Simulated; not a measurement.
# MnSe: the effect of functional

MnSe:

```
Se Mn
1.0
     0.00000    2.85060    2.85060
     2.85060    0.00000    2.85060
     2.85060    2.85060    0.00000
Se Mn
1 1
Direct
  0.75000 0.75000 0.75000
  0.00000 0.00000 0.00000
```

The cell isn't the ideal one: volume scaled by 0.94.

Alike in all runs:

| Item | Value |
| --- | --- |
| Program | unnamed code |
| Task | single point |
| Potentials or basis | built-in PAW |
| k mesh | 8 × 8 × 8 |
| Occupations | fermi-dirac, width 0.05 eV |
| Spin | collinear spin, ferromagnetic start |
| Starting moments | [0.0, 4.0] μB |

| functional | cutoff | pressure (GPa) | moment (μB) |
| --- | --- | --- | --- |
| LDA | 420 eV (not typed: the program's choice for these potentials) | -1.2 | 4.58 |
| PBE | 420 eV (not typed: the program's choice for these potentials) | 5.8 | 4.74 |
| PBEsol | 420 eV (not typed: the program's choice for these potentials) | 2.3 | 4.71 |
| r2SCAN | 500 eV (not typed: the program's choice for these potentials) | ? | ? |

What does the run with functional r2SCAN give?

Pressure 8.1 GPa; moment 4.99 μB.

Caveats: a cell with one magnetic atom can't hold antiferromagnetic order, which such compounds often take; the PAW data sets come from PBE, with cores solved anew for the run's functional, which leaves a small shift of forces and pressure (some runs); the magnetic or orbital state may not be the lowest (some runs).

Wall-clock times with 2 atoms in the input: PBEsol single point, 4.5 s; LDA single point, 4.6 s; PBE single point, 5.7 s; r2SCAN single point, 14 s. They ran on 2 threads of Arm Neoverse V1. Launch command: `dft run input.yaml --threads 2 --pin off --max-ram 5632MiB --backend cpu --events-out ev --progress --plain --runs-dir out`. Each time covers all that its run computed. The hosts were shared, so the times are rough. The program was a development build.
